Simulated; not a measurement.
## Kick test of a cell of Cr₃C₂

It was relaxed at this level from a Materials Project cell.

Method: DFT PBE, scalar-relativistic, plane waves, PAW. Cutoff 420 eV; k points 14×14×6 on the computed 10-atom cell (Γ-centred); Gaussian smearing, width 0.10 eV; no spin polarisation.

The cell below (10 atoms, space group Cmcm (No. 63)) is relaxed within its symmetry.

```yaml
crystal:
  lattice:
    - [1.40770, -4.60246, 0.00000]
    - [1.40770, 4.60246, 0.00000]
    - [0.00000, 0.00000, 6.90028]
  atoms:
    - { symbol: Cr, position: [0.59958, 0.40042, 0.75000] }
    - { symbol: Cr, position: [0.85724, 0.14276, 0.92979] }
    - { symbol: Cr, position: [0.40042, 0.59958, 0.25000] }
    - { symbol: Cr, position: [0.14276, 0.85724, 0.07021] }
    - { symbol: Cr, position: [0.85724, 0.14276, 0.57021] }
    - { symbol: Cr, position: [0.14276, 0.85724, 0.42979] }
    - { symbol: C, position: [0.24594, 0.75406, 0.75000] }
    - { symbol: C, position: [0.75406, 0.24594, 0.25000] }
    - { symbol: C, position: [0.50000, 0.50000, 0.00000] }
    - { symbol: C, position: [0.50000, 0.50000, 0.50000] }
```

For the test it was strained at random (σ = 1.5 % a component), the atoms were moved at random (σ = 0.05 Å), and all was relaxed again on a coarse 8×8×4 mesh (in the run’s order of axes) with 0.20 eV smearing, with no symmetry imposed.

Trial moments died out on the coarse mesh, so the last step has no spin; another magnetic start might hold.

Problem. Does it come back?

Solution. It returns, within 1 meV/atom of the unmoved cell on that mesh and with the same symmetry when read at 0.1 Å. No instability shows in this cell; modes of other wave vectors, which need another repeat, aren't tested.

Wall time of the runs with 10 atoms in the input, where recorded: PBE single point (2 runs), 4.8 to 52 s each; PBE cell relaxation (2 runs), 1.8 to 2 min each. They ran on 4 threads of Intel Xeon Platinum 8259CL (Skylake/Cascade Lake). Launch command: `dft run input.yaml --threads 4 --pin off --max-ram 8192MiB --backend cpu --events-out ev --progress --plain --runs-dir out`. The times give a sense of scale, and aren't a controlled comparison. The hosts were shared, and the program was a development build.
